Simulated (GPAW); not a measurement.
Here is a GPAW 26.7.0 calculation.

The input run.py:

```python
from ase.eos import EquationOfState
from ase.io import Trajectory, read
from ase.units import GPa
from gpaw import GPAW, PW

atoms = read('Sm.xyz')
atoms.set_initial_magnetic_moments([5.0])

traj = Trajectory('eos.traj', 'w')
volumes, energies = [], []
for x in [0.94, 0.96, 0.98, 1.0, 1.02, 1.04, 1.06]:
    a = atoms.copy()
    a.set_cell(atoms.cell * x**(1 / 3), scale_atoms=True)
    calc = GPAW(mode=PW(800),
                xc='PBE',
                kpts={'size': (10, 10, 10), 'gamma': True},
                occupations={'name': 'fermi-dirac', 'width': 0.05},
                nbands=19,
                convergence={'density': 1e-05, 'energy': 1e-05},
                maxiter=150,
                txt=f'eos-{x:.2f}.txt')
    a.calc = calc
    energies.append(a.get_potential_energy(force_consistent=True))
    volumes.append(a.get_volume())
    p = -a.get_stress()[:3].mean() / GPa
    calc.write(f'eos-{x:.2f}.gpw')
    traj.write(a)
    print(f'{x:.2f} {volumes[-1]:10.4f} A^3 {energies[-1]:14.6f} eV {p:9.3f} GPa', flush=True)

v0, e0, B = EquationOfState(volumes, energies, eos='birchmurnaghan').fit()
print(f'V0 = {v0:.4f} A^3, E0 = {e0:.6f} eV, B0 = {B / GPa:.2f} GPa')
```

The input Sm.xyz:

```xyz
1
Lattice="-1.8173030691 1.8173030691 2.5609871902 1.8173030691 -1.8173030691 2.5609871902 1.8173030691 1.8173030691 -2.5609871902" Properties=species:S:1:pos:R:3 pbc="T T T"
Sm     0.0000000000      0.0000000000      0.0000000000
```

Potentials or basis: GPAW PAW data sets (gpaw-data 1.2.1), pw.

Run with:

```sh
$ OMP_NUM_THREADS=1 python run.py
```

Task: What does it give for the bulk modulus at fixed shape and positions?

Result: 17.4 GPa (rough).

Task: Predict the equilibrium volume.

Result: 39.34 Å³/atom (rough: see the caveat).

Energy against volume, from the lowest point:
| volume (Å³/atom) | energy (meV/atom) |
| --- | --- |
| 31.802 | 83.55 |
| 32.478 | 63.89 |
| 33.155 | 46.73 |
| 33.832 | 31.91 |
| 34.508 | 19.27 |
| 35.185 | 8.67 |
| 35.861 | 0.00 |

Caveat: one-centre terms of the f shell are cut off; the magnetic or orbital state may not be the lowest; the minimum lies near or beyond the end of the volumes run; the cell was scaled at fixed shape and fractional positions, which overstates the stiffness of a crystal with free parameters, most of all of layers and chains. The state reached can hang on the start; a lower one may exist.

Run time: the PBE equation of state behind this took 25 min of wall time on one thread of Intel Xeon Platinum 8259CL (Skylake/Cascade Lake). The host was shared with other jobs, which can slow a run.
